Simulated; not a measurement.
Input and command of a calculation (plane waves; scalar-relativistic PAW potentials unless the input names others):

```yaml
crystal:
  lattice:
    - [4.0583734771, 0.0, 0.0]
    - [-2.0291867385, 3.5146545292, 0.0]
    - [0.0, 0.0, 27.2841201704]
  atoms:
    - { symbol: Sn, position: [0.3333333333, 0.6666666667, 0.3115365255] }
    - { symbol: S, position: [0.6666666667, 0.3333333333, 0.3722613729] }
    - { symbol: Sn, position: [0.0, 0.0, 0.4329862203] }
    - { symbol: S, position: [0.3333333333, 0.6666666667, 0.494536098] }
    - { symbol: Sn, position: [0.6666666667, 0.3333333333, 0.5563218527] }
    - { symbol: S, position: [0.0, 0.0, 0.616056018] }
    - { symbol: B, position: [0.0, 0.0, 0.6823464592], spin: 1.0 }
basis:
  ecutwfc: 420
kpoints:
  mp_grid: { grid: [9, 9, 1] }
hamiltonian:
  xc: pbesol
scf:
  occupations: { method: gaussian, width: 0.05 }
  max_iter: 50
output:
  forces: true
  eigenvalues: true
magnetization:
  spin_polarized: [1, 2]
efield:
  axis: 3
  dipole_correction: true
  ramp_width: 0.04
```

```bash
dft run input.yaml --threads 2 --pin off --max-ram 5120MiB --backend cpu --events-out ev --progress --plain --runs-dir out
```

Question: What will the program do with this input?

Answer: The program refuses it, because of a value of the wrong type (magnetization.spin_polarized: true → [1, 2]). With the sound run's settings it is accepted.

Abridged log:
```
Error: YAML parse error: error: line 27 column 19: expected string scalar
  --> <input>:27:19
   |
25 |   eigenvalues: true
26 | magnetization:
27 |   spin_polarized: [1, 2]
   |                   ^ expected string scalar
28 | efield:
29 |   axis: 3
   |
```